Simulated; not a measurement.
Cs₄PbBr₆ — coordination and 133Cs quadrupole coupling

Cell: a measured structure from the Crystallography Open Database (COD) whose atoms were relaxed with PBE, the cell held.

Space group R-3c:H (No. 167); a = 13.7222, c = 17.2990 Å, γ = 120.00°.

```
site  Wyckoff  site symmetry       x       y       z
 Cs1      18e             .2  0.0429  0.3333  0.5833
 Cs7       6a             32  0.0000  0.0000  0.2500
  Pb       6b            -3.  0.0000  0.0000  0.0000
  Br      36f              1  0.3632  0.5023  0.5643
```

One atom of each set is listed; the run and its k-mesh use a cell of 22 atoms with edges of 9.80, 9.80, 9.80 Å.

Computed with an electronic-structure code: DFT, PBE, plane waves and PAW, scalar-relativistic, 420 eV cutoff, Γ-centred 3×3×3 k-points, Fermi–Dirac smearing 0.02 eV.

Q(133Cs) = -3.430 mb.

Problem. Rank these Cs sites by |C_Q|, smallest first.
A. Cs7: 6 Br at 3.56 Å
B. Cs1: 8 Br at 3.69–3.82 Å

Solution. B (0.244 MHz, η = 0.18), A (0.586 MHz, η = 0.00).

An axis of threefold or higher order runs through Cs7, so V_zz lies along it and η is zero. Like point charges on the first shell alone (each adding as 1/d³) would give the same order.

Without spin–orbit coupling (the program notes it for Cs) the gradients can shift by some per cent, and by up to a factor of two, as the program warns.

Timing: the run behind this (22 atoms in its input) took 74 s on one thread of Intel Xeon 6975P-C (Granite Rapids), with a peak memory of 1.6 GiB. Launch command: `dft run input.yaml --threads 1 --pin off --max-ram 3072MiB --backend cpu --events-out ev --progress --plain --runs-dir out`. The host was shared with other jobs. The program was a development build.
